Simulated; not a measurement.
**SnO2: a ladder of calculations**

Cell of run 1: a Materials Project structure (computed, not necessarily an observed phase).

```
Sn O
1.0
    -3.24890    3.41447    3.41402
     3.24890   -3.41447    3.41402
     3.24890    3.41447   -3.41402
Sn O
4 8
Direct
  0.99640 0.24640 0.75000
  0.00360 0.75360 0.25000
  0.50000 0.50000 0.50000
  0.50000 0.00000 0.00000
  0.19350 0.19623 0.50272
  0.69756 0.75406 0.94351
  0.19350 0.69078 0.99728
  0.31056 0.75406 0.55649
  0.68944 0.24594 0.44350
  0.30244 0.24594 0.05649
  0.80650 0.30922 0.00272
  0.80650 0.80377 0.49728
```

Atom numbers follow the list; atoms alike are taken as one site, whose name carries the number of the first.

All runs are DFT with the program (plane waves and PAW, scalar-relativistic unless spin–orbit coupling is named, Γ-centred meshes, Fermi–Dirac smearing where given) in this cell.

Run 1: PBE, gradients read without the response of the cores, atoms as given; 420 eV, 5×5×5 k-points, smearing 0.02 eV.
Run 2: r2SCAN, gradients read without the response of the cores, atoms as given; 500 eV, 5×5×5 k-points, smearing 0.02 eV.
Run 3: PBE, gradients read without the response of the cores, atoms as given; 300 eV, 5×5×5 k-points, smearing 0.02 eV; this cutoff lies below the one recommended for these PAW files.

| run | Sn1 V_zz (η) | Sn3 V_zz (η) | O V_zz (η) |
| --- | --- | --- | --- |
| 1 | -4.71 (0.90) | -4.69 (0.90) | -11.59 (0.13) |
| 2 | -4.60 (0.90) | -4.58 (0.90) | -11.33 (0.11) |
| 3 | ? | ? | ? |

V_zz in 10²¹ V/m².

(1) Estimate the row of run 3.

## Answers

(1) Sn1: -4.72 (0.88); Sn3: -4.70 (0.88); O: -11.03 (0.13). It lies nearest to run 2, from whose tensors on these sites it differs by 0.30 at most (largest principal value of the difference, on O). Taken one at a time, the cutoff moves the tensors on these sites by up to 0.56 (largest principal value of the change, on O), the functional (r2SCAN with its higher cutoff) by 0.26 (O).

Without spin–orbit coupling (the program notes it for Sn) the gradients can shift by some per cent, and by up to a factor of two, as the program warns. Without spin–orbit coupling (the program notes it for Sn) the gradients can shift by some per cent, and by up to a factor of two, as the program warns. The cell isn't the equilibrium one in run 2 (calculated pressure -8 GPa), and the entry's cell may itself be off.

Time and hardware: 3 timed runs behind this (inputs of 12 atoms) took 8.4 to 34 s of wall time each, on one thread of Intel Xeon Platinum 8375C (Ice Lake). Launch command: `dft run input.yaml --threads 1 --pin off --max-ram 3072MiB --backend cpu --events-out ev --progress --plain --runs-dir out`. The hosts were shared, and the program was a development build.
